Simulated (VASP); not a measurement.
# CsBr (Pm-3m) in VASP: single point with r2SCAN

Aim: the single point of CsBr with r2SCAN.

Everything below comes from runs of VASP 6.6.1. Logs are shortened: lines on timing, memory, paths and dates and some standing lists are left out, and cuts for length are marked.

### Step 1. The cell of the first run

It takes space group Pm-3m (No. 221, cubic). The conventional cell has a = 4.286 Å, b = 4.286 Å, c = 4.286 Å, α = 90.00°, β = 90.00°, γ = 90.00°. Within 4.9 Å of Cs (site symmetry m-3m) lie 8 Br at 3.71 Å and 6 Cs at 4.29 Å. Br (site symmetry m-3m) has 8 Cs at 3.71 Å and 6 Br at 4.29 Å within 4.9 Å.

### Step 2. Single point, r2SCAN

Input file INCAR:

```
SYSTEM = CsBr
PREC = Accurate ; ENCUT = 520
EDIFF = 1E-7 ; ISMEAR = 0
SIGMA = 0.01 ; LREAL = .False.
LASPH = .True. ; NELM = 60
ALGO = Normal ; ISIF = 2
LWAVE = .False. ; LCHARG = .False.
METAGGA = R2SCAN ; LMIXTAU = .True.
NBANDS = 15
```

Input file KPOINTS:

```
Automatic mesh
0
Gamma
  5 5 5
  0 0 0
```

Input file POSCAR:

```
CsBr
1.0
    4.2860000000      0.0000000000      0.0000000000
    0.0000000000      4.2860000000      0.0000000000
    0.0000000000      0.0000000000      4.2860000000
Cs Br
1 1
Direct
    0.0000000000      0.0000000000      0.0000000000
    0.5000000000      0.5000000000      0.5000000000
```

Potentials or basis: VASP PAW PBE potentials, release 64 (Cs_sv, Br).

Started as:

```bash
cat potpaw_PBE.64/Cs_sv/POTCAR potpaw_PBE.64/Br/POTCAR > POTCAR
mpirun -np 1 vasp_std > vasp.out
```

OUTCAR:

```text
SYSTEM = CsBr
   PREC = Accurate
   ENCUT = 520
   EDIFF = 1E-7
   ISMEAR = 0
   LREAL = .False.
   LASPH = .True.
   NELM = 60
   ISIF = 2
   METAGGA = R2SCAN

 ion  position               nearest neighbor table
   1  0.000  0.000  0.000-
   2  0.500  0.500  0.500-

  LATTYP: Found a simple cubic cell.
 ALAT       =     4.2860000000

  Lattice vectors:

 A1 = (   4.2860000000,   0.0000000000,   0.0000000000)
 A2 = (   0.0000000000,   4.2860000000,   0.0000000000)
 A3 = (   0.0000000000,   0.0000000000,   4.2860000000)

Analysis of symmetry for initial positions (statically):
=====================================================================
 Subroutine PRICEL returns:
 Original cell was already a primitive cell.

 Routine SETGRP: Setting up the symmetry group for a
 simple cubic supercell.

 Subroutine GETGRP returns: Found 48 space group operations
 (whereof 48 operations were pure point group operations)
 out of a pool of 48 trial point group operations.

The static configuration has the point symmetry O_h .

Analysis of symmetry for dynamics (positions and initial velocities):
=====================================================================
 Subroutine PRICEL returns:
 Original cell was already a primitive cell.

 Routine SETGRP: Setting up the symmetry group for a
 simple cubic supercell.

 Subroutine GETGRP returns: Found 48 space group operations
 (whereof 48 operations were pure point group operations)
 out of a pool of 48 trial point group operations.

The dynamic configuration has the point symmetry O_h .

 Subroutine INISYM returns: Found 48 space group operations
 (whereof 48 operations are pure point group operations),
 and found     1 'primitive' translations

----------------------------------------------------------------------------------------

                                     Primitive cell

  volume of cell :      78.7329

  direct lattice vectors                    reciprocal lattice vectors
     4.286000000  0.000000000  0.000000000     0.233317779  0.000000000  0.000000000
     0.000000000  4.286000000  0.000000000     0.000000000  0.233317779  0.000000000
     0.000000000  0.000000000  4.286000000     0.000000000  0.000000000  0.233317779

  length of vectors
     4.286000000  4.286000000  4.286000000     0.233317779  0.233317779  0.233317779

  position of ions in fractional coordinates (direct lattice)
     0.000000000  0.000000000  0.000000000
     0.500000000  0.500000000  0.500000000

  ion indices of the primitive-cell ions
   primitive index   ion index
                 1           1
                 2           2

----------------------------------------------------------------------------------------

 KPOINTS: Automatic mesh

Automatic generation of k-mesh.
 Grid dimensions read from file:
 generate k-points for:    5    5    5

 Generating k-lattice:

  Cartesian coordinates                     Fractional coordinates (reciprocal lattice)
     0.046663556  0.000000000  0.000000000     0.200000000  0.000000000  0.000000000
     0.000000000  0.046663556  0.000000000     0.000000000  0.200000000  0.000000000
     0.000000000  0.000000000  0.046663556     0.000000000  0.000000000  0.200000000

  Length of vectors
     0.046663556  0.046663556  0.046663556

  Shift w.r.t. Gamma in fractional coordinates (k-lattice)
     0.000000000  0.000000000  0.000000000

 Subroutine IBZKPT returns following result:
 ===========================================

 Found     10 irreducible k-points:

 Following reciprocal coordinates:
            Coordinates               Weight
  0.000000  0.000000  0.000000      1.000000
  0.200000  0.000000  0.000000      6.000000
  0.400000  0.000000  0.000000      6.000000
  0.200000  0.200000  0.000000     12.000000
  0.400000  0.200000  0.000000     24.000000
  0.400000  0.400000  0.000000     12.000000
  0.200000  0.200000  0.200000      8.000000
  0.400000  0.200000  0.200000     24.000000
  0.400000  0.400000  0.200000     24.000000
  0.400000  0.400000  0.400000      8.000000
   k-points           NKPTS =     10   k-points in BZ     NKDIM =     10   number of bands    NBANDS=     15
   number of dos      NEDOS =    301   number of ions     NIONS =      2
   total plane-waves  NPLWV =  32768
   dimension x,y,z NGX =    32 NGY =   32 NGZ =   32
   dimension x,y,z NGXF=    64 NGYF=   64 NGZF=   64
   ions per type =               1   1
   NGX,Y,Z   is equivalent  to a cutoff of  12.41, 12.41, 12.41 a.u.
   NGXF,Y,Z  is equivalent  to a cutoff of  24.82, 24.82, 24.82 a.u.
 SYSTEM =  CsBr
   PREC   = accura    normal or accurate (medium, high low for compatibility)
   ISTART =      0    job   : 0-new  1-cont  2-samecut
   ICHARG =      2    charge: 1-file 2-atom 10-const
   ISPIN  =      1    spin polarized calculation?
   LNONCOLLINEAR =      F non collinear calculations
   LSORBIT =      F    spin-orbit coupling
   LASPH  =      T    aspherical Exc in radial PAW
   ENCUT  =  520.0 eV  38.22 Ry    6.18 a.u.   7.97  7.97  7.97*2*pi/ulx,y,z
   NELM   =     60;   NELMIN=  2; NELMDL= -5     # of ELM steps
   EDIFF  = 0.1E-06   stopping-criterion for ELM
   LREAL  =      F    real-space projection
   EDIFFG = 0.1E-05   stopping-criterion for IOM
   NSW    =      0    number of steps for IOM
   IBRION =     -1    ionic relax: 0-MD 1-quasi-New 2-CG
   NFREE  =      0    steps in history (QN), initial steepest desc. (CG)
   ISIF   =      2    stress and relaxation
   ISYM   =      2    0-nonsym 1-usesym 2-fastsym
   POTIM  = 0.5000    time-step for ionic-motion
   TEBEG  =    0.0;   TEEND  =   0.0 temperature during run
   PSTRESS=    0.0 pullay stress
   NELECT =      16.0000    total number of electrons
   NUPDOWN=      -1.0000    fix difference up-down
   EMIN   =  10.00;   EMAX   =-10.00  energy-range for DOS
   EFERMI =   0.00;   METHOD = LEGACY
   ISMEAR =     0;   SIGMA  =   0.01  broadening in eV -4-tet -1-fermi 0-gaus
   EFERMI_NEDOS =   21; number of points for ismear=-14 and -15
   IALGO  =     38    algorithm
   IMIX   =      4    mixing-type and parameters
     AMIX     =   0.40;   BMIX     =  1.00
     AMIX_MAG =   1.60;   BMIX_MAG =  1.00
  volume/ion in A,a.u.               =      39.37       265.66
  Fermi-wavevector in a.u.,A,eV,Ry     =   0.962489  1.818841 12.604247  0.926386
  Thomas-Fermi vector in A             =   2.091953
   LORBIT       =      0    0 simple, 1 ext, 2 COOP (PROOUT), +10 PAW based schemes
   METAGGA = R2SCAN    functional components
   LHFCALC =     F    Hartree Fock is set to
   AEXX    =    0.0000 exact exchange contribution
   IVDW    =     0    specifies the selected vdW correction
   LEPSILON=     F    determine dielectric tensor
   LRPA    =     F    only Hartree local field effects (RPA)
 non-spin polarized calculation
 Gauss-broadening in eV      SIGMA  =   0.01
  energy-cutoff  :      520.00
  volume of cell :       78.73
 maximum number of plane-waves:      2146
 NGX is ok and might be reduce to    32
   NGX = 15   NGY = 15   NGZ = 15

 number of electron      15.9999999 magnetization

 Free energy of the ion-electron system (eV)
  ---------------------------------------------------
  ext. energy  EPLUGINS =         0.00000000
  ---------------------------------------------------
  free energy    TOTEN  =       -42.32184335 eV

  energy without entropy =      -42.32184335  energy(sigma->0) =      -42.32184335

 E-fermi :  -0.6127     XC(G=0):  -8.4618

 val. band max:       -0.6579463152   @ k =   0.0000   0.0000   0.0000
 cond. band min:       4.6291857282   @ k =   0.0000   0.0000   0.0000
 fundamental gap:      5.2871320434
 Fermi energy:        -0.6127247286

 k-point     1 :       0.0000    0.0000    0.0000
  band No.  band energies     occupation
      1     -20.9648      2.00000
      2     -13.4588      2.00000
      3      -7.1818      2.00000
      4      -7.1818      2.00000
      5      -7.1818      2.00000
      6      -0.6579      2.00000
      7      -0.6579      2.00000
      8      -0.6579      2.00000
      9       4.6292      0.00000
     10       4.7416      0.00000
     11       4.7416      0.00000
     12       9.1647      0.00000
     13       9.1647      0.00000
     14       9.1647      0.00000
     15      12.1011      0.00000

 k-point     2 :       0.2000    0.0000    0.0000
  band No.  band energies     occupation
      1     -20.9452      2.00000
      2     -13.4648      2.00000
      3      -7.3231      2.00000
      4      -7.1451      2.00000
      5      -7.1451      2.00000
      6      -1.1870      2.00000
      7      -0.7284      2.00000
      8      -0.7284      2.00000
      9       5.0021      0.00000
     10       5.5221      0.00000
     11       5.6191      0.00000
     12       8.9738      0.00000
     13       8.9738      0.00000
     14       9.3717      0.00000
     15      10.3624      0.00000

 k-point     3 :       0.4000    0.0000    0.0000
  band No.  band energies     occupation
      1     -20.9131      2.00000
      2     -13.4771      2.00000
      3      -7.5259      2.00000
      4      -7.0841      2.00000
      5      -7.0841      2.00000
      6      -1.8621      2.00000
      7      -0.8469      2.00000
      8      -0.8469      2.00000
      9       5.6174      0.00000
     10       7.0124      0.00000
     11       7.4437      0.00000
     12       8.5907      0.00000
     13       8.9026      0.00000
     14       8.9026      0.00000
     15       9.8098      0.00000
[... 91 lines left out ...]
 k-point     9 :       0.4000    0.4000    0.2000
  band No.  band energies     occupation
      1     -20.8527      2.00000
      2     -13.3474      2.00000
      3      -7.6650      2.00000
      4      -7.6367      2.00000
      5      -7.2413      2.00000
      6      -1.4752      2.00000
      7      -1.3951      2.00000
      8      -1.0644      2.00000
      9       6.2831      0.00000
     10       6.4630      0.00000
     11       7.4860      0.00000
     12       7.7098      0.00000
     13       9.3593      0.00000
     14       9.7314      0.00000
     15      11.8419      0.00000

 k-point    10 :       0.4000    0.4000    0.4000
  band No.  band energies     occupation
      1     -20.8269      2.00000
      2     -13.2974      2.00000
      3      -7.5864      2.00000
      4      -7.5620      2.00000
      5      -7.5620      2.00000
      6      -1.7067      2.00000
      7      -1.7067      2.00000
      8      -1.5484      2.00000
      9       7.2538      0.00000
     10       8.0063      0.00000
     11       8.0063      0.00000
     12       8.8651      0.00000
     13       8.8651      0.00000
     14       9.0490      0.00000
     15      11.9065      0.00000

------------------------ aborting loop because EDIFF is reached ----------------------------------------

  FORCE on cell =-STRESS in cart. coord.  units (eV):
  Direction    XX          YY          ZZ          XY          YZ          ZX
  --------------------------------------------------------------------------------------
  -------------------------------------------------------------------------------------
  Total        0.2369630      0.2369630      0.2369630     -0.0000000      0.0000000      0.0000000
  in kB        4.8220822      4.8220822      4.8220822     -0.0000000      0.0000000      0.0000000
  external PRESSURE =       4.8220822 kB  Pullay stress =       0.0000000 kB

 VOLUME and BASIS-vectors are now :
 -----------------------------------------------------------------------------
  energy-cutoff  :      520.00
  volume of cell :       78.73
      direct lattice vectors                 reciprocal lattice vectors
     4.286000000  0.000000000  0.000000000     0.233317779  0.000000000  0.000000000
     0.000000000  4.286000000  0.000000000     0.000000000  0.233317779  0.000000000
     0.000000000  0.000000000  4.286000000     0.000000000  0.000000000  0.233317779

 POSITION                                       TOTAL-FORCE (eV/Angst)
 -----------------------------------------------------------------------------------
      0.00000      0.00000      0.00000         0.000000      0.000000      0.000000
      2.14300      2.14300      2.14300         0.000000      0.000000      0.000000
 -----------------------------------------------------------------------------------
    total drift:                                0.000000      0.000000     -0.000000

  FREE ENERGIE OF THE ION-ELECTRON SYSTEM (eV)
  ---------------------------------------------------
  free  energy   TOTEN  =       -42.3218433457 eV

  energy  without entropy=      -42.3218433457  energy(sigma->0) =      -42.32184335
```

Run time: 97 s. Hardware: 1 thread of Intel Xeon 8259CL, shared host; peak memory 0.19 GiB.

What came out:

```
Free energy            : -42.3218 eV
Pressure               : 0.5 GPa
Band gap on the k mesh : 5.29 eV
```

Levels at points of the mesh, in eV from the valence-band top:
| k point | band 6 | band 7 | band 8 | band 9 | band 10 | band 11 |
| --- | --- | --- | --- | --- | --- | --- |
| (0.00, 0.00, 0.00) | 0.00 | 0.00 | 0.00 | 5.29 | 5.40 | 5.40 |

Caveat: the PAW data sets were made with another functional, which shifts forces and pressure a little; spin-orbit coupling is left out, which moves the levels of the heavy elements; an odd mesh through Γ misses points on the zone boundary, where band edges can lie.
